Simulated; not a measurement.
The system is VSe2.

```
CELL_PARAMETERS angstrom
3.35500 0.00000 0.00000
-1.67750 2.90552 0.00000
0.00000 0.00000 6.13400
ATOMIC_POSITIONS crystal
Se 0.66667 0.33333 0.75000
Se 0.33333 0.66667 0.25000
V 0.00000 0.00000 0.00000
```

Base run:

| Item | Value |
| --- | --- |
| Program | unnamed code |
| Functional | PBEsol |
| Potentials or basis | all-electron LAPW, scalar-relativistic |
| Cutoff | 270 eV |
| Density cutoff | 1080 eV |
| Basis error allowed | 0.002 eV/atom |
| k mesh | 9 × 9 × 5 |
| Occupations | fermi-dirac, width 0.05 eV |
| Spin | collinear spin, ferromagnetic start |
| Starting moments | [0.0, 0.0, 2.0] μB |
| Hubbard terms | V d U = 6 eV |

Its results: band gap on the k mesh none (metal or under the smearing width); pressure 10.5 GPa; largest force 1.169 eV/Å.

Problem. The run is repeated on the same cell with these changes: spin from collinear spin, ferromagnetic start to no spin polarisation; hubbard terms from V d U = 6 eV to none. What comes out?

Solution. Band gap on the k mesh none (metal or under the smearing width); pressure -2.3 GPa; largest force 0.125 eV/Å.

Several settings changed at once, so the effect can't be laid on one alone.

Caveats: this functional lacks dispersion, which binds the layers, so the pressure and a relaxed spacing across them are unreliable; the magnetic state may not be the lowest (some runs); U is the effective U less J, on atomic orbitals that reach past the spheres (some runs); forces of over 1 eV/Å show positions far from the minimum, so gaps and moduli don't describe the material at rest (some runs).

Not every run made on this cell is shown here.

Timing: of two timed runs behind this (inputs of 3 atoms), the shorter took 22 s of wall time and the longer 1.9 min, on 4 threads of Arm Neoverse V2 or Intel Xeon at 2.5 GHz (Skylake/Cascade Lake). Of these: PBEsol single point, 22 s. Launch command: `dft run input.yaml --threads 4 --pin off --max-ram 12288MiB --backend cpu --events-out ev --progress --plain --runs-dir out`. The hosts were shared with other jobs. The program was a development build.
